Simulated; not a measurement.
# GaCuSe2 (P4/mmm): convergence with k mesh

Aim: find how far k mesh must go before the results for GaCuSe2 settle, at r2SCAN. This setting moves, with any that are tied to it; all else stays.

Program: an electronic-structure code. These are calculated values, not measurements. Logs are shortened: lines on timing, memory, paths and dates and some standing lists are left out, and cuts for length are marked.

## 1. The structure

The structure is tetragonal, space group P4/mmm (No. 123). Conventional cell: a = 3.774 Å, b = 3.774 Å, c = 5.266 Å, α = 90.00°, β = 90.00°, γ = 90.00°. Around Se (site symmetry 4/mmm) lie 2 Ga at 2.63 Å and 4 Cu at 2.67 Å. Se (site symmetry 4/mmm) is surrounded by 2 Cu at 2.63 Å and 4 Ga at 2.67 Å. Ga (site symmetry 4/mmm) has 6 Se at 2.63 to 2.67 Å as nearest neighbours. Cu (site symmetry 4/mmm) has 6 Se at 2.63 to 2.67 Å as nearest neighbours.

Measurements of this composition are mostly on another form, of space group No. 122.

## 2. With k mesh 2 × 2 × 2

input.yaml

```yaml
crystal:
  lattice:
    - [3.774416, 0.0, 0.0]
    - [0.0, 3.774416, 0.0]
    - [0.0, 0.0, 5.265891]
  atoms:
    - { symbol: Se, position: [0.5, 0.5, 0.0] }
    - { symbol: Se, position: [0.0, 0.0, 0.5] }
    - { symbol: Ga, position: [0.5, 0.5, 0.5] }
    - { symbol: Cu, position: [0.0, 0.0, 0.0] }
hamiltonian:
  xc: r2scan
  pseudopotentials: { kind: paw_fr }
magnetization:
  noncollinear: true
  spin_orbit: true
kpoints:
  mp_grid: { grid: [2, 2, 2] }
scf:
  occupations: { method: cold, width: 0.1 }
output:
  forces: true
  stress: true
  eigenvalues: true
```

Potentials or basis: built-in PAW.

The run is started by

```
> dft run input.yaml --threads 2 --pin off --max-ram 5632MiB --backend cpu --events-out ev --progress --plain --runs-dir out
```

The log of the run:

```text
Warning: RAYON_NUM_THREADS=2 ignored (pool sized by the plan → 2); use --threads N
Engine: dft, aarch64-unknown-linux-gnu
Pseudopotentials: kind: paw_fr
Pseudopotential: Se, paw_fr, valence charge 16, recommended cutoff 500 eV (meta_gga), Se.paw#standard-fr
Pseudopotential: Ga, paw_fr, valence charge 13, recommended cutoff 500 eV (meta_gga), Ga.paw#standard-fr
Pseudopotential: Cu, paw_fr, valence charge 19, recommended cutoff 500 eV (meta_gga), Cu.paw#standard-fr
Functional definition: r2SCAN
  parameter k0 = 0.174
  parameter k1 = 0.065
  parameter a1 = 4.9479
  exchange = r2scan_x(k0 = k0, k1 = k1, a1 = a1)
  correlation = r2scan_c
non-collinear run that drives no moment, with spin-orbit: no starting moment large enough to seed its density (crystal.atoms[].spin), no starting occupations that ask for one, no magnetisation constraint and no magnetic field, so the semilocal B_xc is pinned to zero
Crystal: 4 atoms, lattice volume = 75.019 Å³
Basis set: ecut = 500 eV, 1907 PW (Γ), exchange–correlation on 120×120×160 points (64 copies of the dense FFT grid, shifted against one another)
Bands: 78, of which v1, the nominal top of the filled ones, is band 64 counted from 1 (63 counted from 0)
Symmetry: 16 space group operations + 16 with time reversal
Magnetic group: BNS 123.340 (UNI 1000), of the structure as read, at distance tolerance 4.2e-5 Å
k-points: 6 of 8
Projection manifold: j_resolved (fully-relativistic pseudo-atomic orbitals)
Non-local potential: Se, projectors of the file, l = 0: 2, l = 1: 4, l = 2: 6, l = 3: 2
Non-local potential: Ga, projectors of the file, l = 0: 2, l = 1: 4, l = 2: 6, l = 3: 2
Non-local potential: Cu, projectors of the file, l = 0: 3, l = 1: 4, l = 2: 6, l = 3: 2
PAW form: soft (Blöchl's): semilocal exchange-correlation on the pseudo side does not see the compensation charge
[... 39 lines left out ...]
Entropy (-TS):   -0.013795 eV (-3.449 meV/atom)
Fermi energy:    11.423503 eV
Step filling:    the computed levels leave a gap of 0.0349 eV = 0.3 smearing widths at the electron count; against every level under it full and every level over it empty, smearing changes F+E_penalty+E_count by -5.449 meV and its σ→0 estimate by -0.850 meV
--- Per-component energies (eV) ---
  E_band       = -1222.796756
  E_kinetic    = 654.524093
  E_local      = -11090.438829  (includes V_loc(G=0)·N_el)
  E_nonlocal   = -356.000259
  E_hartree    = 5231.102936
  E_xc         = -341.237351
  E_vxc        = -392.204115  (∫ρ·V_xc dr)
  E_paw        = -7532.475876  (= ΣΔE_a)
  E_vpaw       = -522.360648  (= ΣTr[D̂ρ^β])
  E_aug_tail   = -0.000300  (compensation charges beyond the density's cutoff)
  E_vtau       = 21.454497  (kinetic-family band-sum trace: ∫τ·v_τ [+ j·A + Jᵃ·Aᵃ] dr)
  E_ewald      = -7928.398262
  E_core_change = -4.436173  (= ΣΔE_core)
  E_smearing   = -0.013795  (= −TS)
  E_closure    = -0.000000  (closes the sum)
  Σ components = -21367.373816   (vs F -21367.373816, Δ=0.00e0)
--- Forces (eV/Å), atoms counted from 1 ---
  atom   1  Se    -0.00000000     0.00000000     0.00000000
  atom   2  Se    -0.00000000     0.00000000     0.00000000
  atom   3  Ga     0.00000000     0.00000000     0.00000000
  atom   4  Cu     0.00000000    -0.00000000     0.00000000
  max |Σ_I F_I| component: 1.16e-24 eV/Å
--- Stress (GPa, compression-positive) ---
        6.338223       0.000000       0.000000
        0.000000       6.338223       0.000000
        0.000000       0.000000      -7.509375
  P = ⅓ Tr σ = 1.7224 GPa (17.224 kbar)
--- Band table (eV; the first three rows and the last of 6) ---
  k-point 0: bands = ["-105.0891", "-105.0891", "-62.6964", "-62.6964", "-60.1649", "-60.1649", "-60.0701", "-60.0701", "-38.2816", "-38.2816", "-38.2661", "-38.2661", "-38.0230", "-38.0230", "-37.9459", "-37.9459", "-37.3880", "-37.3880", "-37.3783", "-37.3783", "-37.3675", "-37.3675", "-37.1337", "-37.1337", "-37.0954", "-37.0954", "-37.0323", "-37.0323", "-5.5303", "-5.5303", "-5.4488", "-5.4488", "-5.0776", "-5.0776", "-4.9953", "-4.9953", "-4.9643", "-4.9643", "-4.4784", "-4.4784", "-2.1124", "-2.1124", "4.6627", "4.6627", "7.1358", "7.1358", "7.3596", "7.3596", "7.5880", "7.5880", "8.1494", "8.1494", "8.3002", "8.3002", "8.4477", "8.4477", "8.5328", "8.5328", "8.6809", "8.6809", "9.3394", "9.3394", "9.7554", "9.7554", "9.9107", "9.9107", "12.6267", "12.6267", "15.3257", "15.3257", "18.9902", "18.9902", "19.1400", "19.1400", "19.1642", "19.1642", "19.2628", "19.2628"]
  k-point 1: bands = ["-105.0891", "-105.0891", "-62.6964", "-62.6964", "-60.1649", "-60.1649", "-60.0701", "-60.0701", "-38.2816", "-38.2816", "-38.2661", "-38.2661", "-38.0230", "-38.0230", "-37.9459", "-37.9459", "-37.3879", "-37.3879", "-37.3783", "-37.3783", "-37.3675", "-37.3675", "-37.1336", "-37.1336", "-37.0954", "-37.0954", "-37.0323", "-37.0323", "-5.5111", "-5.5111", "-5.4491", "-5.4491", "-5.0694", "-5.0694", "-4.9953", "-4.9953", "-4.9657", "-4.9657", "-3.7667", "-3.7667", "-3.2065", "-3.2065", "5.4020", "5.4020", "6.0308", "6.0308", "7.2732", "7.2732", "7.4673", "7.4673", "8.1827", "8.1827", "8.4881", "8.4881", "8.8022", "8.8022", "8.8444", "8.8444", "8.9774", "8.9774", "9.1021", "9.1021", "9.4445", "9.4445", "11.4183", "11.4183", "13.3117", "13.3117", "15.7733", "15.7733", "17.2485", "17.2485", "17.7097", "17.7097", "18.3955", "18.3955", "18.5936", "18.5936"]
  k-point 2: bands = ["-105.0891", "-105.0891", "-62.6965", "-62.6965", "-60.1649", "-60.1649", "-60.0702", "-60.0702", "-38.2816", "-38.2816", "-38.2660", "-38.2660", "-38.0230", "-38.0230", "-37.9457", "-37.9457", "-37.3879", "-37.3879", "-37.3784", "-37.3784", "-37.3673", "-37.3673", "-37.1335", "-37.1335", "-37.0954", "-37.0954", "-37.0320", "-37.0320", "-5.4918", "-5.4918", "-5.4576", "-5.4576", "-5.0494", "-5.0494", "-5.0063", "-5.0063", "-4.9666", "-4.9666", "-3.1580", "-3.1580", "-2.6990", "-2.6990", "3.5728", "3.5728", "5.5211", "5.5211", "6.0418", "6.0418", "7.2177", "7.2177", "7.2267", "7.2267", "8.3955", "8.3955", "8.5658", "8.5658", "8.8504", "8.8504", "8.9188", "8.9188", "9.0638", "9.0638", "11.1289", "11.1289", "12.6942", "12.6942", "13.4084", "13.4084", "14.5958", "14.5958", "16.8711", "16.8711", "17.5868", "17.5868", "18.0544", "18.0544", "18.4046", "18.4046"]
  k-point 5: bands = ["-105.0891", "-105.0891", "-62.6965", "-62.6965", "-60.1650", "-60.1650", "-60.0703", "-60.0703", "-38.2815", "-38.2815", "-38.2659", "-38.2659", "-38.0229", "-38.0229", "-37.9456", "-37.9456", "-37.3877", "-37.3877", "-37.3784", "-37.3784", "-37.3670", "-37.3670", "-37.1334", "-37.1334", "-37.0955", "-37.0955", "-37.0319", "-37.0319", "-5.5681", "-5.5681", "-5.4534", "-5.4534", "-5.0957", "-5.0957", "-5.0017", "-5.0017", "-4.9584", "-4.9584", "-2.3056", "-2.3056", "-2.1492", "-2.1492", "4.2100", "4.2100", "5.0115", "5.0115", "5.1230", "5.1230", "6.2786", "6.2786", "6.5461", "6.5461", "6.6925", "6.6925", "8.4876", "8.4876", "8.5243", "8.5243", "8.7357", "8.7357", "8.9093", "8.9093", "9.0154", "9.0154", "12.0616", "12.0616", "14.8228", "14.8228", "15.3111", "15.3111", "18.0245", "18.0245", "18.6000", "18.6000", "18.6880", "18.6880", "18.9036", "18.9036"]
```

It took 11 s on 2 threads of Arm Neoverse V2, shared host; peak memory 0.83 GiB.

What came out:

```yaml
Free_energy: -21367.3738 eV
Pressure: 1.7 GPa
Band_gap_on_the_k_mesh: none (metal or under the smearing width)
```

## 3. With k mesh 3 × 3 × 2

Edit input.yaml of step 2 so:

```diff
@@ -17,3 +17,3 @@
 kpoints:
-  mp_grid: { grid: [2, 2, 2] }
+  mp_grid: { grid: [3, 3, 2] }
 scf:
```

Potentials or basis: built-in PAW.

The run is started by

```
> dft run input.yaml --threads 2 --pin off --max-ram 5632MiB --backend cpu --events-out ev --progress --plain --runs-dir out
```

Wall time 11 s (2 threads of Arm Neoverse V2, shared host); peak memory 0.82 GiB.

Results:

```yaml
Free_energy: -21368.0707 eV
Pressure: -1.5 GPa
Band_gap_on_the_k_mesh: none (metal or under the smearing width)
```

## 4. With k mesh 4 × 4 × 3

Edit input.yaml of step 3 so:

```diff
@@ -17,3 +17,3 @@
 kpoints:
-  mp_grid: { grid: [3, 3, 2] }
+  mp_grid: { grid: [4, 4, 3] }
 scf:
```

The run is started by

```
> dft run input.yaml --threads 2 --pin off --max-ram 5632MiB --backend cpu --events-out ev --progress --plain --runs-dir out
```

Wall time 17 s (2 threads of Arm Neoverse V2, shared host); peak memory 0.88 GiB.

What came out:

```
Free energy            : -21367.9617 eV
Pressure               : -1.4 GPa
Band gap on the k mesh : none (metal or under the smearing width)
```

## 5. With k mesh 5 × 5 × 4

Edit input.yaml of step 4 so:

```diff
@@ -17,3 +17,3 @@
 kpoints:
-  mp_grid: { grid: [4, 4, 3] }
+  mp_grid: { grid: [5, 5, 4] }
 scf:
```

The run is started by

```
> dft run input.yaml --threads 2 --pin off --max-ram 5632MiB --backend cpu --events-out ev --progress --plain --runs-dir out
```

Run time: 24 s. Hardware: 2 threads of Arm Neoverse V2, shared host; peak memory 0.91 GiB.

What came out:

| Quantity | Value |
| --- | --- |
| Free energy | -21368.1855 eV |
| Pressure | -2.0 GPa |
| Band gap on the k mesh | none (metal or under the smearing width) |

## 6. With k mesh 6 × 6 × 5

Edit input.yaml of step 5 so:

```diff
@@ -17,3 +17,3 @@
 kpoints:
-  mp_grid: { grid: [5, 5, 4] }
+  mp_grid: { grid: [6, 6, 5] }
 scf:
```

Potentials or basis: built-in PAW.

The run is started by

```
> dft run input.yaml --threads 2 --pin off --max-ram 5632MiB --backend cpu --events-out ev --progress --plain --runs-dir out
```

It took 43 s on 2 threads of Arm Neoverse V2, shared host; peak memory 0.99 GiB.

The run converged. Its results:

```yaml
Free_energy: -21368.1830 eV
Pressure: -2.1 GPa
Band_gap_on_the_k_mesh: none (metal or under the smearing width)
```

## 7. With k mesh 8 × 8 × 6

Edit input.yaml of step 6 so:

```diff
@@ -17,3 +17,3 @@
 kpoints:
-  mp_grid: { grid: [6, 6, 5] }
+  mp_grid: { grid: [8, 8, 6] }
 scf:
```

The run is started by

```
> dft run input.yaml --threads 2 --pin off --max-ram 5632MiB --backend cpu --events-out ev --progress --plain --runs-dir out
```

Run time: 77 s. Hardware: 2 threads of Arm Neoverse V2, shared host; peak memory 1.2 GiB.

It converged, with:

```
Free energy            : -21368.1459 eV
Pressure               : -1.9 GPa
Band gap on the k mesh : none (metal or under the smearing width)
```

## 8. With k mesh 10 × 10 × 7

Edit input.yaml of step 7 so:

```diff
@@ -17,3 +17,3 @@
 kpoints:
-  mp_grid: { grid: [8, 8, 6] }
+  mp_grid: { grid: [10, 10, 7] }
 scf:
```

The run is started by

```
> dft run input.yaml --threads 2 --pin off --max-ram 5632MiB --backend cpu --events-out ev --progress --plain --runs-dir out
```

It took 1.9 min on 2 threads of Arm Neoverse V2, shared host; peak memory 1.4 GiB.

The run converged. Its results:

| Property | Result |
| --- | --- |
| Free energy | -21368.1700 eV |
| Pressure | -2.1 GPa |
| Band gap on the k mesh | none (metal or under the smearing width) |

## 9. With k mesh 12 × 12 × 8

Edit input.yaml of step 8 so:

```diff
@@ -17,3 +17,3 @@
 kpoints:
-  mp_grid: { grid: [10, 10, 7] }
+  mp_grid: { grid: [12, 12, 8] }
 scf:
```

Potentials or basis: built-in PAW.

The run is started by

```
> dft run input.yaml --threads 2 --pin off --max-ram 5632MiB --backend cpu --events-out ev --progress --plain --runs-dir out
```

Wall time 3 min (2 threads of Arm Neoverse V2, shared host); peak memory 1.8 GiB.

Results (log left out):

```
Free energy            : -21368.1648 eV
Pressure               : -2.0 GPa
Band gap on the k mesh : none (metal or under the smearing width)
```

## 10. The series at a glance

```csv
k mesh,"energy less the tightest run, at zero smearing (meV/atom)",pressure (GPa),SCF cycles,CPU time (s),peak memory (GiB)
2 × 2 × 2,198.96,1.72,13,22,0.83
3 × 3 × 2,23.71,-1.54,11,21,0.82
4 × 4 × 3,50.89,-1.39,11,34,0.88
5 × 5 × 4,-4.65,-1.96,10,47,0.91
6 × 6 × 5,-4.30,-2.11,12,84,0.99
8 × 8 × 6,4.87,-1.92,12,150,1.2
10 × 10 × 7,-1.35,-2.10,12,220,1.4
12 × 12 × 8,0.00,-2.03,12,360,1.8
```

Against the tightest run, the pressure stays within 0.1 GPa from 10 × 10 × 7 on. Not settled before the last step: the energy (to 1 meV/atom). Meshes of other sizes hit other points, so gaps and Fermi surfaces needn't settle smoothly. The tightest run that finished is the yardstick and may itself not be fully converged.

Caveats: the run has no spin polarisation; the PAW data sets come from PBE, with cores solved anew for the run's functional, which leaves a small shift of forces and pressure.
